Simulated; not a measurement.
# Relaxing Ti₆O

Method: DFT PBE, scalar-relativistic, plane waves, PAW.

The start is a database structure of Ti₆O, space group P-31m (No. 162).

Input of the last, converged step (default PAW datasets):

```yaml
crystal:
  lattice:
    - [5.112160443, 0.0, 0.0]
    - [-2.5560802215, 4.4272608119, 0.0]
    - [0.0, 0.0, 4.7495746702]
  atoms:
    - { symbol: Ti, position: [0.3313480452, 0.0, 0.2597532344] }
    - { symbol: Ti, position: [0.0, 0.3313480452, 0.2597532344] }
    - { symbol: Ti, position: [0.6686519548, 0.6686519548, 0.2597532344] }
    - { symbol: Ti, position: [0.0, 0.6686519548, 0.7402467656] }
    - { symbol: Ti, position: [0.6686519548, 0.0, 0.7402467656] }
    - { symbol: Ti, position: [0.3313480452, 0.3313480452, 0.7402467656] }
    - { symbol: O, position: [0.0, 0.0, 0.0] }
basis:
  ecutwfc: 420
kpoints:
  mp_grid: { grid: [12, 12, 8] }
hamiltonian:
  xc: pbe
scf:
  occupations: { method: gaussian, width: 0.1 }
output:
  forces: true
  stress: true
  eigenvalues: true
relax:
  adjacent_minimum: "off"
  f_tol: 0.01
  max_steps: 80
  cell: { stress_tol: 0.05 }
```

Launched as:

```bash
dft run input.yaml --threads 1 --pin off --max-ram 2560MiB --backend cpu --events-out ev --progress --plain --runs-dir out
```

Time: 3.8 min on 1 thread of Intel(R) Xeon(R) Platinum 8259CL CPU @ 2.50GHz (Skylake/Cascade Lake), on a shared host, peak memory 0.79 GiB.

End of the output:

```
SCF converged after 8 iterations
Free energy (F): -15568.639170 eV
Harris-Foulkes:  -15568.639170 eV  (|F-HF|=1.82e-12)
Internal energy: -15568.615484 eV  (E = F + TS)
E sigma→0 (E₀):  -15568.627327 eV
Entropy (-TS):   -0.023687 eV (-3.384 meV/atom)
Fermi energy:    13.628399 eV
--- Per-component energies (eV) ---
  E_band       = -922.180046
  E_kinetic    = 1810.974460
  E_local      = -5191.306908  (includes V_loc(G=0)·N_el)
  E_nonlocal   = 94.085115
  E_hartree    = 2125.483186
  E_xc         = -659.967456
  E_vxc        = -827.803100  (∫ρ·V_xc dr)
  E_paw        = -6442.603543  (= ΣΔE_a)
  E_vpaw       = -1059.099051  (= ΣTr[D̂ρ^β])
  E_aug_tail   = 0.003067  (compensation charges beyond the density's cutoff)
  E_ewald      = -7305.283404
  E_smearing   = -0.023687  (= −TS)
  E_closure    = 0.000000  (closes the sum)
  Σ components = -15568.639170   (vs F -15568.639170, Δ=0.00e0)
--- Forces (eV/Å), atoms counted from 1 ---
  atom   1  Ti     0.00018354     0.00000000     0.00290017
  atom   2  Ti    -0.00009177     0.00015895     0.00290017
  atom   3  Ti    -0.00009177    -0.00015895     0.00290017
  atom   4  Ti     0.00009177    -0.00015895    -0.00290017
  atom   5  Ti    -0.00018354     0.00000000    -0.00290017
  atom   6  Ti     0.00009177     0.00015895    -0.00290017
  atom   7  O      0.00000000     0.00000000     0.00000000
  max |Σ_I F_I| component: 4.39e-17 eV/Å
--- Stress (GPa, compression-positive) ---
       -0.009482       0.000000       0.000000
        0.000000      -0.009482       0.000000
        0.000000       0.000000      -0.001293
  P = ⅓ Tr σ = -0.0068 GPa (-0.068 kbar)
--- Relaxed structure (3 steps of the walk, 2 accepted, 1 SCFs on fresh bases) ---
  F+E_penalty+E_count = -15568.63917046 eV   max|allowed force component| = 2.900e-3 eV/Å   (the final SCF, on the basis selected at the relaxed cell)
  cell:  # Å, volume = 107.5783 Å³
    - [5.114335, 0.0, 0.000000]
    - [-2.557168, 4.429144, 0.000000]
    - [0.000000, 0.000000, 4.749149]
  atoms:
    - { symbol: Ti, position: [0.331200, 0.000000, 0.260185] }
    - { symbol: Ti, position: [0.000000, 0.331200, 0.260185] }
    - { symbol: Ti, position: [0.668800, 0.668800, 0.260185] }
    - { symbol: Ti, position: [0.000000, 0.668800, 0.739815] }
    - { symbol: Ti, position: [0.668800, 0.000000, 0.739815] }
    - { symbol: Ti, position: [0.331200, 0.331200, 0.739815] }
    - { symbol: O, position: [0.000000, 0.000000, 0.000000] }
```

Absolute energies hang on the potentials; compare differences alone.

The result has space group P-31m (No. 162). Ti is coordinated by 1 O at 2.10 Å; O has 6 Ti at 2.10 Å.

Against the elements it lies at -0.81 eV/atom. Formation energies are uncorrected and refer to the elements' standard structures at the same level (O₂ as a molecule).

The k mesh leaves about 4 meV/atom of noise in metals.

A structure relaxed within its symmetry needn't be a true minimum.